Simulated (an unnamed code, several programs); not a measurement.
Ga2S3 (from a published structure), relaxed with PBE in the unnamed code (plane waves, PAW): the symmetry is Cc (No. 9, monoclinic); a = 11.438 Å, b = 6.550 Å, c = 7.126 Å, β = 121.1° in the conventional setting, 22.85 Å³ an atom. Ga has 4 S at 2.22–2.36 Å; Ga has 4 S at 2.23–2.36 Å; S has 2 Ga at 2.22–2.23 Å; S has 3 Ga at 2.34–2.35 Å; S has 3 Ga at 2.34–2.36 Å. The cell was then scaled with its shape and fractional coordinates held, which makes it stiffer than a relaxed compression. Spin-unpolarised calculation; the starting structure is a published one, and the numbers are computed.

```tsv
V (Å³/atom)	E (meV/atom)
21.484	18.77
22.169	4.43
22.855	0.00
24.226	15.04
```

Question: Pass a cubic E = c₀ + c₁u + c₂u² + c₃u³, with u = V − 22.684 Å³, through these points.

Answer: c₀ = 0.25, c₁ = -3.073, c₂ = 9.384, c₃ = -0.7610 (meV and Å³).

Question: Where is the minimum, and what bulk modulus follows?

Answer: dE/du = 0 at u = +0.167, so V₀ = 22.85 Å³. B = V₀ d²E/dV² = 22.85 × (2c₂ + 6c₃u) = 22.85 × 18.005 = 411 meV/Å³, and 1 meV/Å³ is 0.16022 GPa: 66 GPa. A third-order Birch-Murnaghan fit to all five points gives 22.85 Å³ and 65 GPa.

Question: Predict the energy and the pressure at the withheld volume, 23.541 Å³.

Answer: With u = +0.857: E ≈ 4.03 meV and P = −dE/dV ≈ -1.82 GPa. The run gives 3.96 meV and, from its stress, -1.80 GPa.

Run times: 5 of the runs behind this (PBE single point; inputs of 10 atoms) took 19 to 21 s of wall time each (median 20 s), on 2 threads of Arm Neoverse N1. Launch command: `dft run input.yaml --threads 2 --pin off --max-ram 3686MiB --backend cpu --events-out ev --progress --plain --runs-dir out`. The hosts were shared, and the unnamed code was a development build.
